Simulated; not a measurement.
**GaSb: the effect of functional**

Crystal: GaSb.

```xyz
2
Lattice="-1.5864 2.7275 2.9501 1.5864 -2.7275 2.9501 1.5864 2.7275 -2.9501" Properties=species:S:1:pos:R:3 pbc="T T T"
Sb    0.0000    0.0000    2.9501
Ga    0.0000    0.0000    0.0000
```

Measurements of this composition are mostly on another form, of space group No. 216.

The cell isn't the ideal one: volume scaled by 1.06.

Alike in all runs:

```yaml
Program: an electronic-structure code
Task: single point
Potentials_or_basis: all-electron LAPW, scalar-relativistic
Basis_error_allowed: 0.001 eV/atom
k_mesh: 10 × 10 × 10
Occupations: fermi-dirac, width 0.05 eV
Spin: no spin polarisation
```

Question: One run gave: pressure -5.4 GPa. Which functional did it use?
A. LDA
B. r2SCAN
C. PBEsol

Answer: C.

```tsv
functional	cutoff	pressure (GPa)
LDA	212 eV (chosen from the basis error)	-6.6
PBEsol	212 eV (chosen from the basis error)	-5.4
r2SCAN	211 eV (chosen from the basis error)	-4.4
```

Wall time of the runs with 2 atoms in the input: LDA single point, 20 s; PBEsol single point, 20 s; r2SCAN single point, 24 s. They ran on one thread of Intel Xeon Platinum 8559C (Emerald Rapids). Each time covers all that its run computed. The hosts were shared, so the times are rough. The program was a development build.
